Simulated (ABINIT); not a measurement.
Runs of ABINIT 10.8.3 (patched build) on BaO. It takes space group Fm-3m (No. 225, cubic). The conventional cell has a = 5.500 Å, b = 5.500 Å, c = 5.500 Å, α = 90.00°, β = 90.00°, γ = 90.00°. Ba (site symmetry m-3m) is surrounded by 6 O at 2.75 Å. Around O (site symmetry m-3m) lie 6 Ba at 2.75 Å. 

```tsv
task	level	potentials or basis	cutoff (eV)	fine-grid cutoff	gap on the mesh (eV)	pressure (GPa)
band structure	PBEsol	JTH PAW PBE v2.0	626	1224.51 eV	1.81	(b)
band structure	r2SCAN	JTH PAW PBE v2.0	762	1360.57 eV	(a)	3.2
band structure	TB-mBJ	JTH PAW LDA v2.0	762	1360.57 eV	3.29	-
band structure	LDA	JTH PAW LDA v2.0	626	1224.51 eV	1.78	-1.5
```

Alike in all rows: no spin polarisation; cell as given; k mesh 8 × 8 × 8; smearing fermi-dirac 0.05 eV.

Q: Fill in the values left out.

A: (a) 2.24; (b) 1.0.

Caveats: this set's barium file shifts pressures by 1.5 GPa and gaps by 0.1 eV against other sets; spin-orbit coupling is left out, which moves the levels of the heavy elements; the PAW data sets were made with another functional, which shifts forces and pressure a little (some runs); the constant c of TB-mBJ comes from the pseudo density here, which moves gaps by up to 0.3 eV between sets of potentials (some runs).

A k mesh can miss the band edges, and the runs leave out spin-orbit coupling on Ba.

Runs at the PBE level aren't shown here.

Wall time of the runs with 2 atoms in the input: LDA band structure, 46 s; PBEsol band structure, 54 s; r2SCAN band structure, 4 min; TB-mBJ band structure, 7.2 min. They ran on one thread of Arm Neoverse V1. Launch command: `abinit run.abi > log 2>&1`. The times give a sense of scale, and aren't a controlled comparison. The hosts were shared with other jobs, which can slow a run.
